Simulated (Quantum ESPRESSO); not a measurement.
# Mg (P6_3/mmc) in Quantum ESPRESSO: settings compared, part 2 of 2

Quantum ESPRESSO 7.5. Earlier steps stand in the parts before.

### 3 Single point, LDA, 21.84 Å³/atom

The input, pw.in:

```
&CONTROL
  calculation = 'scf'
  prefix = 'pwscf'
  outdir = './tmp'
  pseudo_dir = './pseudo'
  tprnfor = .true.
  tstress = .true.
  disk_io = 'nowf'
/
&SYSTEM
  ibrav = 0
  nat = 2
  ntyp = 1
  ecutwfc = 45
  ecutrho = 360
  nbnd = 16
  occupations = 'smearing'
  smearing = 'fd'
  degauss = 0.00367493
/
&ELECTRONS
  conv_thr = 4d-10
  electron_maxstep = 120
  mixing_beta = 0.5
/
ATOMIC_SPECIES
Mg    24.3050 mg_lda_v1.4.uspp.F.UPF
CELL_PARAMETERS angstrom
   3.1437856987    0.0000000000    0.0000000000
  -1.5718928494    2.7225982792    0.0000000000
   0.0000000000    0.0000000000    5.1039375022
ATOMIC_POSITIONS crystal
Mg     0.6666666667    0.3333333333    0.7500000000
Mg     0.3333333333    0.6666666667    0.2500000000
K_POINTS automatic
10 10 5 0 0 0
```

Potentials or basis: GBRV 1.5 LDA.

Started as:

```console
> OMP_NUM_THREADS=1 mpirun -n 2 pw.x -nk 2 -in pw.in > pw.out
```

pw.out:

```text
This program is part of the open-source Quantum ESPRESSO suite
     for quantum simulation of materials; please cite
         "P. Giannozzi et al., J. Phys.:Condens. Matter 21 395502 (2009);
         "P. Giannozzi et al., J. Phys.:Condens. Matter 29 465901 (2017);
         "P. Giannozzi et al., J. Chem. Phys. 152 154105 (2020);
     in publications or presentations arising from this work. More details at

     Message from routine setup:
     using ibrav=0 with symmetry is DISCOURAGED, use correct ibrav instead

     K-points division:     npool     =       2
     Subspace diagonalization in iterative solution of the eigenvalue problem:
     a serial algorithm will be used

     G-vector sticks info
     --------------------
     sticks:   dense  smooth     PW     G-vecs:    dense   smooth      PW
     Sum         871     433    127                33929    11981    1985

     Using Slab Decomposition

     bravais-lattice index     =            0
     lattice parameter (alat)  =       5.9409  a.u.
[... 162 lines left out ...]

          k = 0.0000 0.0000 0.0000 (  1509 PWs)   bands (ev):

   -69.6355 -69.6315 -37.0909 -37.0573 -37.0573 -37.0512 -37.0512 -37.0506
    -1.5188   3.8949   4.3394  16.8052  16.8052  16.9580  16.9580  17.7204
[... 203 lines left out ...]
   -69.6307 -69.6306 -37.0834 -37.0830 -37.0751 -37.0719 -37.0598 -37.0586
     4.6490   5.5653   6.4558   6.7907   7.8560   8.0407  14.5787  16.2732

     the Fermi energy is     5.6445 ev

!    total energy              =    -250.12381448 Ry
     estimated scf accuracy    <          6.9E-11 Ry
     smearing contrib. (-TS)   =      -0.00085128 Ry
     internal energy E=F+TS    =    -250.12296320 Ry

     The total energy is F=E-TS. E is the sum of the following terms:
     one-electron contribution =    -206.74561747 Ry
     hartree contribution      =      98.79881468 Ry
     xc contribution           =     -32.82760773 Ry
     ewald contribution        =    -109.34855268 Ry

     convergence has been achieved in   8 iterations

     Forces acting on atoms (cartesian axes, Ry/au):

     atom    1 type  1   force =     0.00000000    0.00000000    0.00000000
     atom    2 type  1   force =    -0.00000000   -0.00000000    0.00000000

     Total force =     0.000000     Total SCF correction =     0.000000

     Computing stress (Cartesian axis) and pressure

          total   stress  (Ry/bohr**3)                   (kbar)     P=       -4.30
  -0.00005649  -0.00000000   0.00000000           -8.31       -0.00        0.00
  -0.00000000  -0.00005649   0.00000000           -0.00       -8.31        0.00
   0.00000000   0.00000000   0.00002522            0.00        0.00        3.71

=------------------------------------------------------------------------------=
   JOB DONE.
=------------------------------------------------------------------------------=
```

What came out:

| Quantity | Value |
| --- | --- |
| Free energy | -3403.1079 eV |
| Pressure | -0.4 GPa |
| Band gap on the k mesh | none (metal or under the smearing width) |

### 4 Single point, LDA, 22.31 Å³/atom

Changes to pw.in since step 3:

```diff
@@ -28,5 +28,5 @@
 CELL_PARAMETERS angstrom
-   3.1437856987    0.0000000000    0.0000000000
-  -1.5718928494    2.7225982792    0.0000000000
-   0.0000000000    0.0000000000    5.1039375022
+   3.1659257641    0.0000000000    0.0000000000
+  -1.5829628820    2.7417721382    0.0000000000
+   0.0000000000    0.0000000000    5.1398819084
 ATOMIC_POSITIONS crystal
```

Started as:

```console
> OMP_NUM_THREADS=1 mpirun -n 2 pw.x -nk 2 -in pw.in > pw.out
```

It converged, with:

| Item | Value |
| --- | --- |
| Free energy | -3403.1036 eV |
| Pressure | -1.2 GPa |
| Band gap on the k mesh | none (metal or under the smearing width) |

### 5 Single point, LDA, 22.77 Å³/atom

Changes to pw.in since step 4:

```diff
@@ -28,5 +28,5 @@
 CELL_PARAMETERS angstrom
-   3.1659257641    0.0000000000    0.0000000000
-  -1.5829628820    2.7417721382    0.0000000000
-   0.0000000000    0.0000000000    5.1398819084
+   3.1877604248    0.0000000000    0.0000000000
+  -1.5938802124    2.7606815091    0.0000000000
+   0.0000000000    0.0000000000    5.1753304900
 ATOMIC_POSITIONS crystal
```

Started as:

```console
> OMP_NUM_THREADS=1 mpirun -n 2 pw.x -nk 2 -in pw.in > pw.out
```

Results (log left out):

```yaml
Free_energy: -3403.0952 eV
Pressure: -1.9 GPa
Band_gap_on_the_k_mesh: none (metal or under the smearing width)
```

### 6 Single point, LDA, 23.24 Å³/atom

Changes to pw.in since step 5:

```diff
@@ -28,5 +28,5 @@
 CELL_PARAMETERS angstrom
-   3.1877604248    0.0000000000    0.0000000000
-  -1.5938802124    2.7606815091    0.0000000000
-   0.0000000000    0.0000000000    5.1753304900
+   3.2093000000    0.0000000000    0.0000000000
+  -1.6046500000    2.7793353284    0.0000000000
+   0.0000000000    0.0000000000    5.2103000000
 ATOMIC_POSITIONS crystal
```

Potentials or basis: GBRV 1.5 LDA.

Started as:

```console
> OMP_NUM_THREADS=1 mpirun -n 2 pw.x -nk 2 -in pw.in > pw.out
```

It converged, with:

```
Free energy            : -3403.0831 eV
Pressure               : -2.5 GPa
Band gap on the k mesh : none (metal or under the smearing width)
```

### 7 Single point, LDA, 23.70 Å³/atom

Changes to pw.in since step 6:

```diff
@@ -28,5 +28,5 @@
 CELL_PARAMETERS angstrom
-   3.2093000000    0.0000000000    0.0000000000
-  -1.6046500000    2.7793353284    0.0000000000
-   0.0000000000    0.0000000000    5.2103000000
+   3.2305542618    0.0000000000    0.0000000000
+  -1.6152771309    2.7977420591    0.0000000000
+   0.0000000000    0.0000000000    5.2448063036
 ATOMIC_POSITIONS crystal
```

Started as:

```console
> OMP_NUM_THREADS=1 mpirun -n 2 pw.x -nk 2 -in pw.in > pw.out
```

It converged, with:

| Property | Result |
| --- | --- |
| Free energy | -3403.0676 eV |
| Pressure | -3.0 GPa |
| Band gap on the k mesh | none (metal or under the smearing width) |

### 8 Single point, LDA, 24.17 Å³/atom

Changes to pw.in since step 7:

```diff
@@ -28,5 +28,5 @@
 CELL_PARAMETERS angstrom
-   3.2305542618    0.0000000000    0.0000000000
-  -1.6152771309    2.7977420591    0.0000000000
-   0.0000000000    0.0000000000    5.2448063036
+   3.2515324747    0.0000000000    0.0000000000
+  -1.6257662373    2.8159097243    0.0000000000
+   0.0000000000    0.0000000000    5.2788644417
 ATOMIC_POSITIONS crystal
```

Started as:

```console
> OMP_NUM_THREADS=1 mpirun -n 2 pw.x -nk 2 -in pw.in > pw.out
```

It converged, with:

```
Free energy            : -3403.0491 eV
Pressure               : -3.5 GPa
Band gap on the k mesh : none (metal or under the smearing width)
```

### 9 Single point, LDA, 24.63 Å³/atom

Changes to pw.in since step 8:

```diff
@@ -28,5 +28,5 @@
 CELL_PARAMETERS angstrom
-   3.2515324747    0.0000000000    0.0000000000
-  -1.6257662373    2.8159097243    0.0000000000
-   0.0000000000    0.0000000000    5.2788644417
+   3.2722434310    0.0000000000    0.0000000000
+  -1.6361217155    2.8338459386    0.0000000000
+   0.0000000000    0.0000000000    5.3124886887
 ATOMIC_POSITIONS crystal
```

Potentials or basis: GBRV 1.5 LDA.

Started as:

```console
> OMP_NUM_THREADS=1 mpirun -n 2 pw.x -nk 2 -in pw.in > pw.out
```

Results (log left out):

```
Free energy            : -3403.0279 eV
Pressure               : -4.0 GPa
Band gap on the k mesh : none (metal or under the smearing width)
```

### 10 Equation of state, LDA

Potentials or basis: GBRV 1.5 LDA.

No new run: the results of the series are fitted here.

What came out:

| Quantity | Value |
| --- | --- |
| Equilibrium volume | 21.64 Å³/atom (rough: see the caveat) |
| Bulk modulus at fixed shape and positions | 39 GPa (rough) |

Energy against volume, from the lowest point:
```tsv
volume (Å³/atom)	energy (meV/atom)
21.843	0.00
22.308	2.13
22.772	6.31
23.237	12.37
23.702	20.13
24.167	29.37
24.631	40.00
```

Caveat: the minimum lies near or beyond the end of the volumes run; the cell was scaled at fixed shape and fractional positions, which overstates the stiffness of a crystal with free parameters, most of all of layers and chains.

### 11 For comparison

An earlier run on the cell as given: functional PBEsol; potentials or basis GBRV 1.5 PBEsol; cutoff 612 eV; density cutoff 4898 eV; k mesh 10 × 10 × 5; occupations fermi-dirac, width 0.05 eV; no spin polarisation.

- Pressure: -1.1 GPa
- Band gap on the k mesh: none (metal or under the smearing width)

### 12 Overview

| task | level | potentials or basis | form of the LDA correlation | gap on the mesh (eV) | pressure (GPa) |
| --- | --- | --- | --- | --- | --- |
| band structure | PBEsol | GBRV 1.5 PBEsol | - | none | -1.1 |
| equation of state | LDA | GBRV 1.5 LDA | PZ81 | - | - |
| single point | PBEsol | GBRV 1.5 PBEsol | - | none | -1.1 |

Alike in all rows: no spin polarisation; cell as given; k mesh 10 × 10 × 5; cutoff (eV) 612; smearing fermi-dirac 0.05 eV.

Caveats: the minimum lies near or beyond the end of the volumes run (some runs); the cell was scaled at fixed shape and fractional positions, which overstates the stiffness of a crystal with free parameters, most of all of layers and chains (some runs).

Total energies depend on the potentials used, so only differences within one code and one set of settings carry meaning.
